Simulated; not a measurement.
SCF settings and convergence: C

The cell (2 atoms) is C as a measured crystal structure (space group Fd-3m). Source: COD entry 9012289, which need not be the ambient phase.

```
CELL_PARAMETERS angstrom
0.00000 1.78334 1.78334
1.78334 0.00000 1.78334
1.78334 1.78334 0.00000
ATOMIC_POSITIONS crystal
C 0.50000 0.50000 0.50000
C 0.75000 0.75000 0.75000
```

Numbers behind element symbols give the atom's place in this list.

Level of theory: DFT, PBE, PAW, plane waves, scalar-relativistic.

```yaml
Plane-wave_cutoff: 420 eV
k-point_mesh: 11×11×11 (Γ-centred)
Occupations: Fermi–Dirac smearing, 0.05 eV
Valence_electrons: 8
Spin: off
```

The starting density is a sum of atomic densities corrected by a trained network, so it is already close to self-consistency.

Gaps of semilocal functionals run low against measured ones.

The run was started with:
```sh
dft run input.yaml --threads 2 --pin off --max-ram 5120MiB --backend cpu --events-out ev --progress --plain --runs-dir out
```

Machine: 2 threads of Arm Neoverse V1 (shared host).

One run per row. The search for lower states is off throughout, and rows that name a mixer don't switch to direct minimisation unless they say so. “A, then B” is a new run with the settings A changed by B. Counts include iterations that the program adds to test a close or to solve more bands, and some failed runs stop two short of their limit.

```tsv
settings	iteration limit	outcome	wall time (s)	result against the default run
default SCF settings	default	converged in 6 iterations	0.39	reference
Fermi–Dirac smearing, width 0.5 eV	100	converged in 6 iterations	0.41	free energy shifted by -0.5 meV/atom, zero-width estimate shifted by +1.2 meV/atom
Anderson, β 1.0, backtracking line search	100	converged in 3 iterations	0.35	the same free energy
Broyden, β 1.0, history 16, no preconditioner	100	converged in 3 iterations	0.31	the same free energy
linear mixing, β 0.7, no preconditioner	100	converged in 4 iterations	0.33	the same free energy
Broyden, β 0.9, history 8, no preconditioner	100	converged in 3 iterations	0.3	the same free energy
one k-point (Gamma), no switch to direct minimisation	100	converged in 6 iterations	0.19	free energy shifted by +14920 meV/atom, pressure 329.8 GPa against 1.8
cutoff 700 eV	default	converged in 6 iterations	0.54	free energy shifted by -3.9 meV/atom
Methfessel–Paxton smearing, width 0.05 eV	100	converged in 5 iterations	0.36	free energy unchanged, zero-width estimate unchanged
cutoff 30 eV	100	input refused	0.05	inconsistent input (basis.ecutwfc, kpoints): the smallest per-k basis holds n_pw = 1 plane waves (k-point 0, counted from 0 among those solved) but the deck needs at least 5 band(s) per channel, [...]
Broyden, β 0.7, history 3, no preconditioner	100	converged in 4 iterations	0.33	the same free energy
```

With the default settings (MSR1 mixing, preconditioner none) the run converges, with a gap of 4.14 eV on the k-mesh. At the default threshold and band count the same state takes 3 iterations at best (“Anderson, β 1.0, backtracking line search”) and 6 at worst (“default SCF settings”). 1 of 11 runs gave no result.
